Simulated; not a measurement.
The system is CsBr.

```xyz
2
Lattice="4.3256 0.0000 0.0000 0.0000 4.3256 0.0000 0.0000 0.0000 4.3256" Properties=species:S:1:pos:R:3 pbc="T T T"
Cs    0.0000    0.0000    0.0000
Br    2.1628    2.1628    2.1628
```

The cell comes from a database or a generator and needn't be the stable form of this composition.

| Quantity | Value |
| --- | --- |
| Program | unnamed code |
| Task | single point |
| Functional | PBE |
| Potentials or basis | all-electron LAPW, scalar-relativistic |
| Cutoff | 100 eV (chosen from the basis error) |
| Basis error allowed | 0.001 eV/atom |
| k mesh | 6 × 6 × 6 |
| Occupations | fermi-dirac, width 0.05 eV |
| Spin | no spin polarisation |

On this cell: pressure 0.6 GPa; largest force zero by symmetry; band gap on the k mesh 4.42 eV, indirect (least direct gap 4.43 eV).

The same run follows on a disturbed copy (atoms moved at random, drawn with an rms of 0.05 Å):

```
Cs Br
1.0
     4.32562    0.00000    0.00000
     0.00000    4.32562    0.00000
     0.00000    0.00000    4.32562
Cs Br
1 1
Direct
  0.01354 0.99725 0.00118
  0.50733 0.49979 0.49719
```

Q: What changes?

A: The energy moves by +0.2 meV/atom; pressure 0.6 GPa; largest force 0.025 eV/Å; band gap on the k mesh 4.42 eV, indirect (least direct gap 4.43 eV).

Forces in eV/Å, atoms in the order of the input:
```
Cs  -0.020  0.008 -0.013
Br   0.020 -0.008  0.013
```

Caveats: spin-orbit coupling is left out, which moves the levels of the heavy elements.

Timing: of two timed runs behind this (PBE single point; inputs of 2 atoms), the shorter took 1.8 s of wall time and the longer 10 s, on one thread of AMD EPYC 9R45 (Zen 5). Launch command: `dft run input.yaml --threads 1 --pin off --max-ram 3072MiB --backend cpu --events-out ev --progress --plain --runs-dir out`. The hosts were shared with other jobs. The program was a development build.
